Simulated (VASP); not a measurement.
In3GaN4, 16 atoms in the cell. Symmetry: P6_3mc, No. 186, hexagonal system. The conventional cell has a = 6.971 Å, b = 6.971 Å, c = 5.668 Å, α = 90.00°, β = 90.00°, γ = 120.00°. In (site symmetry m) is surrounded by 4 N at 2.16 to 2.19 Å. Ga (site symmetry 3m) is surrounded by 4 N at 1.97 to 2.00 Å. N (site symmetry m) has 1 Ga at 2.00 Å and 3 In at 2.19 Å as nearest neighbours. Around N (site symmetry 3m) lie 1 Ga at 1.97 Å and 3 In at 2.16 Å. The cell comes from a database or a generator and needn't be the stable form of this composition.

* Program: VASP 6.6.1
* Task: electric field gradients
* Functional: PBE
* Potentials or basis: VASP PAW PBE potentials, release 64 (In_d, Ga_d, N)
* Cutoff: 520 eV
* k mesh: 5 × 5 × 5
* Occupations: fermi-dirac, width 0.02 eV
* Spin: no spin polarisation
* Dipole correction: no
* Further INCAR settings: LREAL = Auto; ALGO = Fast; EDIFF = 1e-08; NBANDS = 86

Potentials or basis: VASP PAW PBE potentials, release 64 (In_d, Ga_d, N).

The run is started by

```console
$ cat potpaw_PBE.64/In_d/POTCAR potpaw_PBE.64/Ga_d/POTCAR potpaw_PBE.64/N/POTCAR > POTCAR
$ mpirun -np 1 vasp_std > vasp.out
```

Hardware: 1 thread of AMD EPYC 9R14 (Zen 4) (shared host).

Q: How long does it take, and how much memory?

A: Wall time 18 min on 1 thread of AMD EPYC 9R14 (Zen 4), with other jobs on the host, peak memory 0.44 GiB. Counts: scf iterations 46, k points 15.
